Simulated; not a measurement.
A plane-wave DFT run (scalar-relativistic PAW potentials unless the input names others): input and command.

```yaml
crystal:
  lattice:
    - [4.8783342453, 0.0, 0.0]
    - [0.0, 4.8783342453, 0.0]
    - [0.0, 0.0, 25.3485096773]
  atoms:
    - { symbol: Li, position: [0.5, 0.5, 0.2872415434] }
    - { symbol: In, position: [0.0, 0.0, 0.2862950925] }
    - { symbol: Li, position: [0.0, 0.5, 0.3608159951] }
    - { symbol: In, position: [0.5, 0.0, 0.3599599892] }
    - { symbol: Li, position: [0.0, 0.0, 0.4280240217] }
    - { symbol: In, position: [0.5, 0.5, 0.4297961594] }
    - { symbol: Li, position: [0.5, 0.0, 0.4999999992] }
    - { symbol: In, position: [0.0, 0.5, 0.4999999999] }
    - { symbol: Li, position: [0.5, 0.5, 0.5719759789] }
    - { symbol: In, position: [0.0, 0.0, 0.5702038406] }
    - { symbol: Li, position: [0.0, 0.5, 0.6391840062] }
    - { symbol: In, position: [0.5, 0.0, 0.6400400109] }
    - { symbol: Li, position: [0.0, 0.0, 0.7127584557] }
    - { symbol: In, position: [0.5, 0.5, 0.7137049073] }
basis:
  ecutwfc: 420
kpoints:
  mp_grid: { grid: [7, 7, 1] }
hamiltonian:
  xc: pbe
scf:
  occupations: { method: fixed }
  max_iter: 80
output:
  forces: true
  eigenvalues: true
efield:
  axis: 3
  dipole_correction: true
  ramp_width: 0.04
```

```bash
dft run input.yaml --threads 1 --pin off --max-ram 3072MiB --backend cpu --events-out ev --progress --plain --runs-dir out
```

Abridged log:
```
Basis set: ecut = 420 eV, 11857 PW (Γ), exchange–correlation on 72×72×360 points (8 copies of the dense FFT grid, shifted against one another)
Bands: 70, of which v1, the nominal top of the filled ones, is band 56 counted from 1 (55 counted from 0)
Symmetry: 4 space group operations
k-points: 16 of 49
SCF iter   1: F=—  HF=-40619.036135 eV  |F-HF|=—  |Δ(HF+E_count)|=         —  Δρ=1.83e-3  dr2=7.88e-2  ethr=1.77e-3  p= 0.000 e·Å  D=-6.56e-10 V/Å  ΔV_dip=0.00 eV  dr2_dipole=2.76e-7  V_vac-E_F(+/−)=2.89/2.89 eV  ⟨swp⟩=5.9  Hψ=3593  notcnv=0  defer=188
efield: sawtooth ramp at fractional position 0.9800 (placed from the atoms, in the widest stretch of the axis that holds none; the zero of the levels goes with the place), width 0.0400; the density the first Hamiltonian is built on has a dipole p =  0.000 e·Å; the dipole correction subtracts the counter field D = -6.56e-10 V/Å, which shifts the + side's vacuum level by +0.00 eV against the − side's; the planar-averaged density in the ramp window peaks in size at 3.6e-5 e/Å³
SCF iter   2: F=—  HF=-40619.015408 eV  |F-HF|=—  |Δ(HF+E_count)|=   2.07e-2  Δρ=9.89e-4  dr2=1.20e-2  ethr=7.03e-5  p=0.000 e·Å  D=9.39e-5 V/Å  ΔV_dip= 0.00 eV  dr2_dipole=4.21e-5  V_vac-E_F(+/−)=3.01/3.01 eV  ⟨swp⟩=3.8  Hψ=2141  notcnv=0  defer=192  κ⁻¹=1.0e0(r=1)
density mixer auto → broyden: gapped, with many states about μ (density of states about μ 0.49 of a free-electron gas's, 96 screened modes)
SCF iter   3: F=—  HF=-40619.014464 eV  |F-HF|=—  |Δ(HF+E_count)|=   9.44e-4  Δρ=4.71e-4  dr2=1.80e-2  ethr=1.07e-5  p=-0.004 e·Å  D=-1.27e-3 V/Å  ΔV_dip=0.03 eV  dr2_dipole=8.27e-3  V_vac-E_F(+/−)=3.10/3.07 eV  ⟨swp⟩=2.9  Hψ=1224  notcnv=0  defer=192  κ⁻¹=7.5e-1(r=2)
SCF iter   4: F=—  HF=-40619.016591 eV  |F-HF|=—  |Δ(HF+E_count)|=   2.13e-3  Δρ=5.36e-4  dr2=9.02e-2  ethr=1.07e-5  p=0.013 e·Å  D=3.82e-3 V/Å  ΔV_dip=-0.10 eV  dr2_dipole=7.72e-2  V_vac-E_F(+/−)=3.02/3.11 eV  ⟨swp⟩=3.2  Hψ=1114  notcnv=0  defer=192  κ⁻¹=3.7e-2(r=3)
SCF iter   5: F=—  HF=-40619.014163 eV  |F-HF|=—  |Δ(HF+E_count)|=   2.43e-3  Δρ=2.83e-4  dr2=8.58e-3  ethr=1.07e-5  p=-0.002 e·Å  D=-6.18e-4 V/Å  ΔV_dip=0.02 eV  dr2_dipole=1.87e-3  V_vac-E_F(+/−)=3.06/3.04 eV  ⟨swp⟩=3.1  Hψ=1112  notcnv=0  defer=192  κ⁻¹=5.1e-3(r=4)
SCF iter   6: F=—  HF=-40619.013771 eV  |F-HF|=—  |Δ(HF+E_count)|=   3.93e-4  Δρ=1.07e-4  dr2=9.38e-5  ethr=7.66e-6  p= 0.000 e·Å  D=-6.50e-8 V/Å  ΔV_dip=0.00 eV  dr2_dipole=1.36e-7  V_vac-E_F(+/−)=3.09/3.09 eV  ⟨swp⟩=2.2  Hψ=1084  notcnv=0  defer=191  κ⁻¹=2.4e-4(r=5)
SCF iter   7: F=—  HF=-40619.013848 eV  |F-HF|=—  |Δ(HF+E_count)|=   7.76e-5  Δρ=3.67e-5  dr2=1.01e-5  ethr=8.38e-8  p= 0.000 e·Å  D=-3.49e-6 V/Å  ΔV_dip=0.00 eV  dr2_dipole=3.41e-8  V_vac-E_F(+/−)=3.10/3.10 eV  ⟨swp⟩=2.9  Hψ=1963  notcnv=0  defer=180  κ⁻¹=4.0e-5(r=6)
SCF iter   8: F=—  HF=-40619.013854 eV  |F-HF|=—  |Δ(HF+E_count)|=   5.42e-6  Δρ=1.50e-5  dr2=1.52e-6  ethr=9.00e-9  p=0.000 e·Å  D=6.44e-6 V/Å  ΔV_dip= 0.00 eV  dr2_dipole=1.74e-8  V_vac-E_F(+/−)=3.10/3.10 eV  ⟨swp⟩=2.0  Hψ=1178  notcnv=0  defer=182  κ⁻¹=4.7e-6(r=7)
SCF iter   9: F=—  HF=-40619.013855 eV  |F-HF|=—  |Δ(HF+E_count)|=   1.38e-6  Δρ=3.89e-6  dr2=2.39e-7  ethr=1.36e-9  p= 0.000 e·Å  D=-9.76e-6 V/Å  ΔV_dip=0.00 eV  dr2_dipole=1.31e-8  V_vac-E_F(+/−)=3.10/3.10 eV  ⟨swp⟩=2.1  Hψ=1529  notcnv=0  defer=184  κ⁻¹=1.4e-6(r=8)
SCF iter  10: F=-40619.013855 eV  HF=-40619.013855 eV  |F-HF|=1.81e-8  |Δ(HF+E_count)|=   6.39e-8  Δρ=2.15e-6  dr2=3.99e-8  ethr=8.93e-11  p=0.000 e·Å  D=1.46e-6 V/Å  ΔV_dip= 0.00 eV  dr2_dipole=5.17e-12  V_vac-E_F(+/−)=3.10/3.10 eV  ⟨swp⟩=27.2  Hψ=7125  notcnv=0
the search or the solves at the SCF's close seem to have found levels that the self-consistency loop had missed (the run counts 1). By its estimate they hold under 1e-12 electrons; where the run keeps them, the occupations were computed again with them
SCF 1 converged in 10 iterations: F = -40619.013855 eV  dr2 = 3.99e-8
SCF converged after 10 iterations
Stability not checked: this state was not tested for a lower state beside it, because the mixer in use, unlike msr1, does not test its closes by its own steps (another_mixer; see scf.mixing.algorithm and scf.lower_state_search)
Free energy (F): -40619.013855 eV
Harris-Foulkes:  -40619.013855 eV  (|F-HF|=1.81e-8)
Internal energy: -40619.013855 eV  (E = F + TS)
E sigma→0 (E₀):  -40619.013855 eV
Fermi energy:    2.301216 eV
Dipole field:    D =  0.000000 V/Å  (p = -0.000001 e·Å, saw-weighted, corrected)
Work function:   Φ+ = 3.0973 eV   Φ− = 3.0973 eV
Levels:          The Fermi level and band energies are counted from a zero that moves with the ramp; work functions are not
--- Forces (eV/Å), atoms counted from 1 ---
  atom   1  Li     0.00000000     0.00000000    -0.01341068
  atom   2  In     0.00000000     0.00000000     0.23639605
  atom   3  Li     0.00000000     0.00000000    -0.05958104
  atom   4  In     0.00000000     0.00000000    -0.31297325
  atom   5  Li     0.00000000     0.00000000     0.06547630
  atom   6  In     0.00000000     0.00000000     0.04816946
  atom   7  Li     0.00000000     0.00000000    -0.00000826
  atom   8  In     0.00000000     0.00000000    -0.00000497
  atom   9  Li     0.00000000     0.00000000    -0.06548278
  atom  10  In     0.00000000     0.00000000    -0.04817729
  atom  11  Li     0.00000000     0.00000000     0.05959472
  atom  12  In     0.00000000     0.00000000     0.31298934
  atom  13  Li     0.00000000     0.00000000     0.01341581
  atom  14  In     0.00000000     0.00000000    -0.23638828
```

Task: What is wrong with this input?

Result: The fault is fixed occupations on a metal: they fill the same number of bands at every k-point, while the true filling differs from point to point (scf.occupations: {"method": "gaussian", "width": 0.1} → {"method": "fixed"}, the first being the value of the sound run). Setting it back cures it. The run converged all the same, with an energy at zero smearing 55.94 meV/atom above the reference's, largest force 0.313 eV/Å, no gap on the mesh, so convergence alone doesn't show that an input is right. A reference run on usual settings, whose relaxation ended at this geometry, converged, and the end of its own relaxation has largest force 0.011 eV/Å, no gap on the mesh.

Run times: 3 timed runs behind this (inputs of 4 to 14 atoms) took 35 s to 7.5 min of wall time each, on one thread (processor not recorded). Among them: PBE cell relaxation (4 atoms), 35 s; PBE relaxation (14 atoms), 7.5 min. Each time covers all that its run computed. The program was a development build.
